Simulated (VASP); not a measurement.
A run of VASP 6.6.1:

INCAR

```
ALGO = Fast ; EDIFF = 1E-8
ENCUT = 520 ; GGA = PE
ISIF = 2 ; ISMEAR = -1
LASPH = True ; LCHARG = False
LEFG = True ; LREAL = Auto
LWAVE = False ; NBANDS = 118
NELECT = 192.0 ; NELM = 100
PREC = Accurate ; SIGMA = 0.01
```

File KPOINTS:

```
k-points
0
Gamma
  2 2 2
```

Contents of POSCAR:

```
Be11F24
1.0
    8.5297490000      0.0000000000      0.0000000000
    0.0000000000      8.5297490000      0.0000000000
    0.0000000000      0.0000000000      8.5297490000
Be F
11 24
Direct
    0.7500000000      0.0000000000      0.5000000000
    0.0000000000      0.2500000000      0.5000000000
    0.5000000000      0.7500000000      0.0000000000
    0.2500000000      0.0000000000      0.5000000000
    0.7500000000      0.5000000000      0.0000000000
    0.5000000000      0.2500000000      0.0000000000
    0.0000000000      0.7500000000      0.5000000000
    0.5000000000      0.0000000000      0.2500000000
    0.0000000000      0.5000000000      0.7500000000
    0.0000000000      0.5000000000      0.2500000000
    0.5000000000      0.0000000000      0.7500000000
    0.1454010000      0.1454010000      0.5329310000
    0.6454010000      0.6454010000      0.0329310000
    0.1454010000      0.8545990000      0.4670690000
    0.6454010000      0.3545990000      0.9670690000
    0.3545990000      0.3545990000      0.0329310000
    0.8545990000      0.8545990000      0.5329310000
    0.8545990000      0.1454010000      0.4670690000
    0.3545990000      0.6454010000      0.9670690000
    0.5329310000      0.1454010000      0.1454010000
    0.0329310000      0.6454010000      0.6454010000
    0.4670690000      0.1454010000      0.8545990000
    0.9670690000      0.6454010000      0.3545990000
    0.0329310000      0.3545990000      0.3545990000
    0.5329310000      0.8545990000      0.8545990000
    0.4670690000      0.8545990000      0.1454010000
    0.9670690000      0.3545990000      0.6454010000
    0.1454010000      0.4670690000      0.8545990000
    0.6454010000      0.9670690000      0.3545990000
    0.1454010000      0.5329310000      0.1454010000
    0.6454010000      0.0329310000      0.6454010000
    0.8545990000      0.4670690000      0.1454010000
    0.3545990000      0.9670690000      0.6454010000
    0.3545990000      0.0329310000      0.3545990000
    0.8545990000      0.5329310000      0.8545990000
```

Potentials or basis: VASP PAW PBE potentials, release 64 (Be, F).

Command:

```console
$ cat potpaw_PBE.64/Be/POTCAR potpaw_PBE.64/F/POTCAR > POTCAR
$ mpirun -np 1 vasp_std > vasp.out
```

Hardware: 1 thread of Intel(R) Xeon(R) 6975P-C (Granite Rapids), on a shared host.

Task: Estimate the wall time of this run.

Result: Wall time 6.4 min on 1 thread of Intel(R) Xeon(R) 6975P-C (Granite Rapids), with other jobs on the host, peak memory 0.68 GiB. Counts: scf iterations 23, k points 6.
